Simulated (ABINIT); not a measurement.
TiPt in ABINIT: convergence with k mesh

The system is TiPt.

```
Pt Ti
1.0
     3.19200    0.00000    0.00000
     0.00000    3.19200    0.00000
     0.00000    0.00000    3.19200
Pt Ti
1 1
Direct
  0.99665 0.01319 0.99677
  0.48754 0.51089 0.48628
```

The cell isn't the ideal one: atoms moved at random, drawn with an rms of 0.05 Å.

- Program: ABINIT 10.8.3 (patched build)
- Task: single point
- Functional: RPBE
- Potentials or basis: PseudoDojo NC SR PBE v0.4 stringent
- Cutoff: 1143 eV
- k mesh: 1 × 1 × 1
- Occupations: gaussian, width 0.1 eV
- Spin: no spin polarisation

These are the settings of the first run; the series varies k mesh, with any setting tied to it.

Hardware: 1 thread of Arm Neoverse V1, on a shared host.

| k mesh | energy less the tightest run, at zero smearing (meV/atom) | pressure (GPa) | largest force (eV/Å) | SCF cycles | CPU time (s) | peak memory (GiB) |
| --- | --- | --- | --- | --- | --- | --- |
| 1 × 1 × 1 | -2705.03 | -20.78 | 0.034 | 20 | 4.2 | 0.06 |
| 2 × 2 × 2 | 831.62 | 13.86 | 0.220 | 21 | 17 | 0.07 |
| 3 × 3 × 3 | 21.51 | -0.41 | 0.152 | 19 | 45 | 0.07 |
| 4 × 4 × 4 | -30.22 | 1.57 | 0.022 | 32 | 170 | 0.09 |
| 5 × 5 × 5 | 52.67 | 2.81 | 0.115 | 20 | 210 | 0.11 |
| 6 × 6 × 6 | -8.34 | 0.91 | 0.142 | 20 | 360 | 0.15 |
| 8 × 8 × 8 | 0.00 | 1.52 | 0.120 | 17 | 730 | 0.28 |

Not settled before the last step: the energy (to 1 meV/atom), the pressure (to 0.1 GPa), the largest force (to 0.005 eV/Å). Meshes of other sizes hit other points, so gaps and Fermi surfaces needn't settle smoothly. The tightest run that finished is the yardstick and may itself not be fully converged.

Caveat, for the tightest run too: the potentials were made for another functional, which shifts forces and pressure. Spin-orbit coupling is left out, which matters for the levels of Pt.
